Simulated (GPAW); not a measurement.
The system is As.

```xyz
1
Lattice="2.9987 0.0000 0.0000 -0.1584 2.5934 0.0000 0.5881 0.5415 2.4555" Properties=species:S:1:pos:R:3 pbc="T T T"
As    1.7142    1.5675    1.2277
```

The cell isn't the ideal one: cell sheared at random, sigma 0.1, atoms nudged by 0.01 Å.

- Program: GPAW 26.7.0
- Task: relaxation of cell and atoms
- Functional: PBE
- Dispersion: D3
- Potentials or basis: GPAW PAW data sets (gpaw-data 1.2.1)
- Cutoff: 600 eV
- Basis: pw
- k mesh: 7 × 7 × 8
- Occupations: fermi-dirac, width 0.05 eV
- Spin: no spin polarisation

At the start: pressure 5.6 GPa; volume 19.10 Å³/atom.

Problem. How do energy, volume and symmetry change on relaxing?

Solution. Over 42 steps the energy falls by 309.2 meV/atom and the volume is 20.01 Å³/atom (+4.8 %); space group Pm-3m (No. 221, to 0.05 Å).

Step by step:
```tsv
step	energy change (eV)	largest force (eV/Å)	pressure (GPa)	volume (Å³)
1	0.0000	0.0000	5.57	19.10
3	-0.1212	0.0000	-0.83	20.06
5	-0.2331	0.0000	-3.15	20.62
7	-0.2443	0.0000	-2.52	20.43
9	-0.2612	0.0000	-1.08	20.06
11	-0.2720	0.0000	0.90	19.66
13	-0.2818	0.0000	2.28	19.45
15	-0.3001	0.0000	1.71	19.61
17	-0.3082	0.0000	-0.79	20.18
19	-0.3085	0.0000	-0.67	20.16
21	-0.3089	0.0000	-0.41	20.10
23	-0.3091	0.0000	-0.07	20.01
25	-0.3091	0.0000	0.10	19.98
27	-0.3091	0.0000	0.10	19.98
29	-0.3091	0.0000	0.09	19.98
31	-0.3091	0.0000	0.07	19.98
33	-0.3091	0.0000	0.05	19.99
35	-0.3091	0.0000	0.02	20.00
37	-0.3092	0.0000	-0.02	20.00
39	-0.3092	0.0000	-0.04	20.01
41	-0.3092	0.0000	-0.04	20.01
42	-0.3092	0.0000	-0.03	20.01
```

Final structure:
```yaml
crystal:
  lattice:
    - [2.69452, 0.06835, -0.33152]
    - [-0.10154, 2.69908, -0.28491]
    - [0.31305, 0.29870, 2.67779]
  atoms:
    - { symbol: As, position: [0.50000, 0.50000, 0.50000] }
```

Caveat: the real-space grid changes only in steps as the cell moves; pairwise dispersion overbinds metals, which lowers pressure and volume.

The PBE+D3 cell relaxation behind this needed 4.4 min of wall time on one thread of Intel Xeon 6975P-C (Granite Rapids). The host was shared with other jobs.
